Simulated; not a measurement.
Predict the output of the script below (Python API).

`alpt3.py`:
```python
# -*- coding: utf-8 -*-
import dft as az
import numpy as np
from scipy.optimize import curve_fit

vectors0 = np.array([
    [3.889932, 0.0, 0.0],
    [0.0, 3.889932, 0.0],
    [0.0, 0.0, 3.889932],
])
sites = [
    ('Al', [0.0, 0.0, 0.0]),
    ('Pt', [0.0, 0.5, 0.5]),
    ('Pt', [0.5, 0.5, 0.0]),
    ('Pt', [0.5, 0.0, 0.5]),
]


def make_crystal(cell):
    crystal = az.Crystal(lattice=az.Lattice.of(cell))
    for symbol, position in sites:
        crystal = crystal.atom(symbol, position)
    return crystal

def vinet(v, e0, v0, b0, b1):
    eta = (v / v0) ** (1 / 3)
    return e0 + 2 * b0 * v0 / (b1 - 1) ** 2 * (2 - (5 + 3 * b1 * (eta - 1) - 3 * eta) * np.exp(-1.5 * (b1 - 1) * (eta - 1)))


def main():
    volumes, energies, pressures = [], [], []
    for scale in np.linspace(0.92, 1.08, 7):
        cell = vectors0 * scale ** (1 / 3)
        calc = (
            make_crystal(cell).calculation()
            .functional(az.Functional.PBESOL)
            .pseudopotentials('paw')
            .basis(450)
            .occupations('gaussian')
            .scf(max_iterations=60)
            .kpoints(6, 6, 6)
            .stress()
        )
        data = calc.run(threads=1, backend='cpu').report
        volumes.append(abs(np.linalg.det(cell)) / len(sites))
        energies.append(data['free_energy_ev'] / len(sites))
        pressures.append(np.trace(data['stress_gpa']) / 3)
        print(f'V = {volumes[-1]:8.4f} A^3/atom  F = {energies[-1]:.5f} eV/atom  P = {pressures[-1]:8.3f} GPa')

    guess = (min(energies), volumes[int(np.argmin(energies))], 0.5, 4.5)
    (e0, v0, b0, b1), _ = curve_fit(vinet, np.array(volumes), np.array(energies), p0=guess, maxfev=20000)
    print(f'Vinet fit: V0 = {v0:.4f} A^3/atom, B0 = {160.21766 * b0:.1f} GPa, B1 = {b1:.2f}')
    print('largest residual', round(1000 * float(np.abs(vinet(np.array(volumes), e0, v0, b0, b1) - energies).max()), 3), 'meV/atom')


if __name__ == '__main__':
    main()
```

```console
$ python alpt3.py
V =  13.5380 A^3/atom  F = -9419.64188 eV/atom  P =   21.591 GPa
V =  13.9304 A^3/atom  F = -9419.68278 eV/atom  P =   12.059 GPa
V =  14.3228 A^3/atom  F = -9419.70211 eV/atom  P =    3.950 GPa
V =  14.7152 A^3/atom  F = -9419.70313 eV/atom  P =   -2.936 GPa
V =  15.1076 A^3/atom  F = -9419.68861 eV/atom  P =   -8.765 GPa
V =  15.5000 A^3/atom  F = -9419.66094 eV/atom  P =  -13.688 GPa
V =  15.8924 A^3/atom  F = -9419.62220 eV/atom  P =  -17.839 GPa
Vinet fit: V0 = 14.5400 A^3/atom, B0 = 252.4 GPa, B1 = 5.11
largest residual 0.005 meV/atom
```

A third-order Birch-Murnaghan fit through the 7 points (the script's own form differs a little) has its minimum at 14.54 Å³ an atom, 1.2 % below the typed cell, with a bulk modulus of 252 GPa and dB/dP = 5.1. From that minimum the energy rises by 62.9 meV an atom on the compressed side and 82.5 meV on the expanded side.

Reading the output:
- Total energies depend on the potentials; only differences at equal settings carry meaning.
- For a metal this k-point mesh is coarse: on a finer one energies can move by several to tens of meV an atom and pressures by half a GPa or more, differences at one mesh by less.
- Pressure is positive in compression.
- Spin-orbit coupling, which matters for elements this heavy, is left out.
- This cell is a computed structure, which may not be the phase found in nature.
- Wall time of the script: 16 s on 1 thread of Arm Neoverse V1 (shared host), peak memory 0.44 GiB.

(A comment or docstring line of the script was reworded after the run, the code is as it ran; lines on the test bed's own set-up are left out of the output.)
